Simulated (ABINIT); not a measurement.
# NbRu (P4/mmm) in ABINIT: band structure with PBEsol

Aim: the band structure of NbRu with PBEsol.

All numbers are computed with ABINIT 10.8.3 (patched build); they aren't measurements. Logs are shortened: lines on timing, memory, paths and dates and some standing lists are left out, and cuts for length are marked. The log counts tension as positive stress, the text compression.

**1. The crystal as given**

It takes space group P4/mmm (No. 123, tetragonal). Conventional cell: a = 3.000 Å, b = 3.000 Å, c = 3.380 Å, α = 90.00°, β = 90.00°, γ = 90.00°. Ru (site symmetry 4/mmm) has 8 Nb at 2.71 Å and 4 Ru at 3.00 Å as nearest neighbours. Around Nb (site symmetry 4/mmm) lie 8 Ru at 2.71 Å and 4 Nb at 3.00 Å.

**2. Band structure, PBEsol**

run.abi

```
# Datasets: ground state, then fixed potential
ndtset 2

# Pseudopotentials
pp_dirpath "./"
pseudos "Ru.upf, Nb.upf"

# Structure
acell 5.6691783739 5.6691783739 6.3872743012
rprim
     1.0000000000     0.0000000000     0.0000000000
     0.0000000000     1.0000000000     0.0000000000
     0.0000000000     0.0000000000     1.0000000000
ntypat 2
znucl 44 41
natom 2
typat 1 2
xred
     0.5000000000     0.5000000000     0.5000000000
     0.0000000000     0.0000000000     0.0000000000

# Plane-wave basis
ecut 1142.878222 eV

# Exchange and correlation
ixc -116133

# Bands and occupations
occopt 3
tsmear 0.05 eV

# SCF cycle
nstep 100

# Output
iomode 3
prtwf 0
prteig 0
prtebands 0
prtden1 1

# Dataset 1
kptopt1 1
ngkpt1 9 9 8
nshiftk1 1
shiftk1 0.0 0.0 0.0
nband1 19
tolvrs1 1.0e-10

# Dataset 2: bands along G-X-M-G-Z-R-A-Z
iscf2 -2
getden2 1
nband2 25
nbdbuf2 4
tolwfr2 1.0e-11
kptopt2 -7
ndivsm2 6
prteig2 1
kptbounds2
     0.0000000000     0.0000000000     0.0000000000
     0.0000000000     0.5000000000     0.0000000000
     0.5000000000     0.5000000000     0.0000000000
     0.0000000000     0.0000000000     0.0000000000
     0.0000000000     0.0000000000     0.5000000000
     0.0000000000     0.5000000000     0.5000000000
     0.5000000000     0.5000000000     0.5000000000
     0.0000000000     0.0000000000     0.5000000000
```

Potentials or basis: PseudoDojo NC SR PBEsol v0.4.1 standard.

Command:

```
$ abinit run.abi > log 2>&1
```

run.abo:

```text
.Version 10.8.3 of ABINIT
 DATASET    1 : space group P4/m m m (#123); Bravais tP (primitive tetrag.)
================================================================================
 Values of the parameters that define the memory need for DATASET  1.
     intxc =       0    ionmov =       0      iscf =       7    lmnmax =       6
     lnmax =       6     mgfft =      40  mpssoang =       3    mqgrid =    3001
     natom =       2  nloc_mem =       1    nspden =       1   nspinor =       1
    nsppol =       1      nsym =      16    n1xccc =    2501    ntypat =       2
    occopt =       3   xclevel =       2
       mpw =        2689          nfft =       51840          nkpt =          75
================================================================================
================================================================================

 DATASET    2 : space group P4/m m m (#123); Bravais tP (primitive tetrag.)
================================================================================
 Values of the parameters that define the memory need for DATASET  2.
     intxc =       0    ionmov =       0      iscf =      -2    lmnmax =       6
     lnmax =       6     mgfft =      40  mpssoang =       3    mqgrid =    3001
     natom =       2  nloc_mem =       1    nspden =       1   nspinor =       1
    nsppol =       1      nsym =      16    n1xccc =    2501    ntypat =       2
    occopt =       3   xclevel =       2
       mpw =        2686          nfft =       51840          nkpt =          55
================================================================================
================================================================================

--------------------------------------------------------------------------------
------------- Echo of variables that govern the present computation ------------
--------------------------------------------------------------------------------
 -outvars: echo values of preprocessed input variables --------
            acell      5.6691783739E+00  5.6691783739E+00  6.3872743012E+00 Bohr
              amu      1.01070000E+02  9.29063800E+01
             ecut      4.20000000E+01 Hartree
           getden1          0
           getden2          1
             iscf1          7
             iscf2         -2
                       outvar_i_n : Printing only first  50 k-points.
              ixc     -116133
           jdtset        1    2
                       outvar_i_n : Printing only first  50 k-points.
           kptopt1          1
           kptopt2         -7
         kptrlatt        9    0    0      0    9    0      0    0    8
          kptrlen1     5.10226054E+01
          kptrlen2     3.00000000E+01
            natom           2
            nband1         19
            nband2         25
           nbdbuf1          0
           nbdbuf2          4
           ndtset           2
           ndivsm1          0
           ndivsm2          6
            ngfft          36      36      40
             nkpt1         75
             nkpt2         55
            nstep         100
             nsym          16
           ntypat           2
                       prtocc : prtvol=0, do not print more k-points.
           occopt           3
        prtebands           0
           prteig1          0
           prteig2          1
            prtwf           0
           shiftk1     0.00000000E+00  0.00000000E+00  0.00000000E+00
           shiftk2     5.00000000E-01  5.00000000E-01  5.00000000E-01
          spgroup         123
           tolvrs1     1.00000000E-10
           tolvrs2     0.00000000E+00
           tolwfr1     0.00000000E+00
           tolwfr2     1.00000000E-11
           tsmear      1.83746611E-03 Hartree
            typat      1  2
                       outvars : Printing only first  50 k-points.
           xangst      1.4999999990E+00  1.4999999990E+00  1.6899999988E+00
                       0.0000000000E+00  0.0000000000E+00  0.0000000000E+00
            xcart      2.8345891870E+00  2.8345891870E+00  3.1936371506E+00
                       0.0000000000E+00  0.0000000000E+00  0.0000000000E+00
             xred      5.0000000000E-01  5.0000000000E-01  5.0000000000E-01
                       0.0000000000E+00  0.0000000000E+00  0.0000000000E+00
            znucl       44.00000   41.00000

================================================================================

 chkinp: Checking input parameters for consistency, jdtset=   1.
[... 161 lines left out ...]
- sigma(3 3)= -3.53587591E+00  sigma(2 1)=  0.00000000E+00

================================================================================
== DATASET  2 ==================================================================

--- !DatasetInfo
iteration_state: {dtset: 2, }
dimensions: {natom: 2, nkpt: 55, mband: 25, nsppol: 1, nspinor: 1, nspden: 1, mpw: 2686, }
cutoff_energies: {ecut:  42.0, pawecutdg:  -1.0, }
electrons: {nelect:   2.90000000E+01, charge:   0.00000000E+00, occopt:   3.00000000E+00, tsmear:   1.83746611E-03, }
meta: {optdriver: 0, ionmov: 0, optcell: 0, iscf: -2, paral_kgb: 0, }
...

 mkfilename : getden/=0, take file _DEN from output of DATASET   1.

 Real(R)+Recip(G) space primitive vectors, cartesian coordinates (Bohr,Bohr^-1):
 R(1)=  5.6691784  0.0000000  0.0000000  G(1)=  0.1763924  0.0000000  0.0000000
 R(2)=  0.0000000  5.6691784  0.0000000  G(2)=  0.0000000  0.1763924  0.0000000
 R(3)=  0.0000000  0.0000000  6.3872743  G(3)=  0.0000000  0.0000000  0.1565613
 Unit cell volume ucvol=  2.0528434E+02 bohr^3
 Angles (23,13,12)=  9.00000000E+01  9.00000000E+01  9.00000000E+01 degrees

 getcut: wavevector=  0.0000  0.0000  0.0000  ngfft=  36  36  40
         ecut(hartree)=     42.000   => boxcut(ratio)=   2.14662
--------------------------------------------------------------------------------

================================================================================
 Non-SCF case, kpt    1 (  0.00000  0.00000  0.00000), residuals and eigenvalues=
  5.68E-12  9.30E-12  5.87E-12  2.70E-12  1.29E-12  9.43E-12  4.58E-12  7.31E-12
  9.13E-12  5.35E-12  1.65E-12  9.79E-12  5.29E-12  3.72E-12  2.22E-12  3.14E-12
  7.66E-12  6.26E-12  4.08E-12  5.71E-12  5.98E-12  6.54E-12  1.54E-08  5.11E-09
  1.05E-05
 -2.0504E+00 -1.4029E+00 -9.5052E-01 -9.4618E-01 -9.4618E-01 -5.2097E-01
 -5.1374E-01 -5.1374E-01  3.4790E-01  4.0587E-01  4.1590E-01  5.3759E-01
  5.3759E-01  5.7541E-01  6.3385E-01  6.8804E-01  7.6633E-01  7.7401E-01
  7.7401E-01  8.7995E-01  9.9533E-01  9.9533E-01  1.1386E+00  1.2183E+00
  1.2183E+00
 Non-SCF case, kpt    2 (  0.00000  0.07143  0.00000), residuals and eigenvalues=
  1.71E-12  4.09E-12  2.96E-12  1.25E-12  6.89E-12  1.35E-12  3.58E-12  9.40E-12
  6.14E-12  2.90E-12  5.75E-12  3.41E-12  5.69E-12  7.67E-12  9.40E-12  6.09E-12
  8.75E-12  9.38E-12  7.07E-12  4.62E-12  4.20E-12  5.00E-11  9.97E-09  1.67E-06
[... 522 lines left out ...]
 -5.1475E-01 -5.1464E-01  4.5820E-01  4.6481E-01  4.7951E-01  5.2312E-01
  5.6163E-01  5.7189E-01  5.8645E-01  6.2407E-01  6.4891E-01  6.7323E-01
  7.2236E-01  7.3906E-01  1.1733E+00  1.2011E+00  1.2341E+00  1.2713E+00
  1.3171E+00
 Non-SCF case, kpt   55 (  0.00000  0.00000  0.50000), residuals and eigenvalues=
  3.22E-12  3.42E-12  2.09E-12  4.81E-12  4.79E-12  1.57E-12  2.15E-12  3.31E-12
  6.00E-12  1.81E-12  2.57E-12  2.32E-12  5.47E-12  6.07E-12  2.51E-12  8.47E-12
  5.45E-12  1.68E-12  8.37E-12  8.03E-12  7.49E-12  2.88E-09  2.39E-07  1.12E-07
  3.50E-06
 -2.0503E+00 -1.4028E+00 -9.5138E-01 -9.4582E-01 -9.4582E-01 -5.3064E-01
 -5.1422E-01 -5.1422E-01  4.5674E-01  4.6360E-01  4.7893E-01  5.2706E-01
  5.6424E-01  5.6424E-01  6.0128E-01  6.3110E-01  6.4784E-01  6.4784E-01
  7.2024E-01  7.3542E-01  1.1825E+00  1.2389E+00  1.2432E+00  1.2711E+00
  1.2711E+00

--- !ResultsGS
iteration_state: {dtset: 2, }
comment   : Summary of ground state results
lattice_vectors:
- [  5.6691784,   0.0000000,   0.0000000, ]
- [  0.0000000,   5.6691784,   0.0000000, ]
- [  0.0000000,   0.0000000,   6.3872743, ]
lattice_lengths: [   5.66918,    5.66918,    6.38727, ]
lattice_angles: [ 90.000,  90.000,  90.000, ] # degrees, (23, 13, 12)
lattice_volume:   2.0528434E+02
convergence: {deltae:  0.000E+00, res2:  0.000E+00, residm:  9.933E-12, diffor:  0.000E+00, }
etotal    :  -1.63288629E+02
entropy   :   0.00000000E+00
fermie    :   6.24738436E-01
cartesian_stress_tensor: null
pressure_GPa: null
xred      :
- [  5.0000E-01,   5.0000E-01,   5.0000E-01, Ru]
- [  0.0000E+00,   0.0000E+00,   0.0000E+00, Nb]
cartesian_forces: null
force_length_stats: {min: null, max: null, mean: null, }
...

 Integrated electronic density in atomic spheres:
 ------------------------------------------------
 Atom  Sphere_radius  Integrated_density
    1        2.00000         12.91685973
    2        2.00000          9.38957118
================================================================================

 ----iterations are completed or convergence reached----

 Mean square residual over all n,k,spin=   45.345E-13; max=  99.332E-13
 reduced coordinates (array xred) for    2 atoms
       0.500000000000      0.500000000000      0.500000000000
       0.000000000000      0.000000000000      0.000000000000

 cartesian coordinates (angstrom) at end:
    1      1.49999999898839     1.49999999898839     1.68999999884420
    2      0.00000000000000     0.00000000000000     0.00000000000000
 length scales=  5.669178373900  5.669178373900  6.387274301200 bohr
              =  2.999999997977  2.999999997977  3.379999997688 angstroms
 Eigenvalues (hartree) for nkpt=  55  k points:
 kpt#   1, nband= 25, wtk=  1.00000, kpt=  0.0000  0.0000  0.0000 (reduced coord)
  -2.05043   -1.40294   -0.95052   -0.94618   -0.94618   -0.52097   -0.51374   -0.51374
   0.34790    0.40587    0.41590    0.53759    0.53759    0.57541    0.63385    0.68804
   0.76633    0.77401    0.77401    0.87995    0.99533    0.99533    1.13865    1.21828
   1.21829
 kpt#   2, nband= 25, wtk=  1.00000, kpt=  0.0000  0.0714  0.0000 (reduced coord)
  -2.05040   -1.40284   -0.95047   -0.94651   -0.94614   -0.52095   -0.51500   -0.51368
   0.35251    0.40880    0.41938    0.53662    0.53922    0.57410    0.63492    0.68530
   0.75292    0.75582    0.77078    0.90529    0.98145    1.01078    1.14684    1.21442
   1.22702
 kpt#   3, nband= 25, wtk=  1.00000, kpt=  0.0000  0.1429  0.0000 (reduced coord)
  -2.05032   -1.40256   -0.95031   -0.94740   -0.94602   -0.52088   -0.51853   -0.51351
   0.36588    0.41668    0.43000    0.53415    0.54401    0.57062    0.63512    0.68051
   0.71452    0.73097    0.76158    0.94716    0.95637    1.05039    1.17060    1.20607
   1.25302
 kpt#   4, nband= 25, wtk=  1.00000, kpt=  0.0000  0.2143  0.0000 (reduced coord)
  -2.05020   -1.40216   -0.95009   -0.94869   -0.94585   -0.52353   -0.52078   -0.51328
[... 244 lines left out ...]
  -2.05019   -1.40229   -0.95148   -0.94658   -0.94644   -0.52968   -0.51626   -0.51588
   0.46227    0.46778    0.48133    0.51633    0.55624    0.56210    0.58959    0.61984
   0.65175    0.71240    0.72023    0.75638    1.15237    1.15914    1.21246    1.26925
   1.31024
 kpt#  54, nband= 25, wtk=  1.00000, kpt=  0.0500  0.0500  0.5000 (reduced coord)
  -2.05027   -1.40265   -0.95141   -0.94602   -0.94598   -0.53038   -0.51475   -0.51464
   0.45820    0.46481    0.47951    0.52312    0.56163    0.57189    0.58645    0.62407
   0.64891    0.67323    0.72236    0.73906    1.17331    1.20111    1.23406    1.27132
   1.31710
 kpt#  55, nband= 25, wtk=  1.00000, kpt=  0.0000  0.0000  0.5000 (reduced coord)
  -2.05029   -1.40278   -0.95138   -0.94582   -0.94582   -0.53064   -0.51422   -0.51422
   0.45674    0.46360    0.47893    0.52706    0.56424    0.56424    0.60128    0.63110
   0.64784    0.64784    0.72024    0.73542    1.18246    1.23893    1.24322    1.27107
   1.27108

== END DATASET(S) ==============================================================
================================================================================

 -outvars: echo values of variables after computation  --------
            acell      5.6691783739E+00  5.6691783739E+00  6.3872743012E+00 Bohr
           etotal1    -1.6328862946E+02
            fcart1    -0.0000000000E+00 -0.0000000000E+00 -0.0000000000E+00
                      -0.0000000000E+00 -0.0000000000E+00 -0.0000000000E+00
           strten1    -1.9053708684E-04 -1.9053708684E-04 -1.2018197954E-04
                       0.0000000000E+00  0.0000000000E+00  0.0000000000E+00
           xangst      1.4999999990E+00  1.4999999990E+00  1.6899999988E+00
                       0.0000000000E+00  0.0000000000E+00  0.0000000000E+00
             xred      5.0000000000E-01  5.0000000000E-01  5.0000000000E-01
                       0.0000000000E+00  0.0000000000E+00  0.0000000000E+00
 Calculation completed.
```

It took 2.5 min on 1 thread of Arm Neoverse V2, shared host; peak memory 0.12 GiB.

Results:

* Free energy: -4443.3100 eV
* Pressure: 4.9 GPa
* Band gap on the k mesh: none (metal or under the smearing width)
* Valence electrons inside the program's atomic spheres: Ru 12.92; Nb 9.39

Levels at the corners of the path, in eV from the Fermi level:
```csv
point,band 13,band 14,band 15,band 16,band 17,band 18
Γ,-2.37,-1.34,0.25,1.72,3.85,4.06
X,-2.14,-1.84,-1.12,-0.93,0.25,1.99
M,0.53,1.30,2.13,2.13,2.89,4.42
Γ,-2.37,-1.34,0.25,1.72,3.85,4.06
Z,-1.65,-1.65,-0.64,0.17,0.63,0.63
R,-0.91,0.76,0.78,1.14,1.30,3.71
A,-2.56,-2.56,-0.29,0.57,3.22,4.49
Z,-1.65,-1.65,-0.64,0.17,0.63,0.63
```
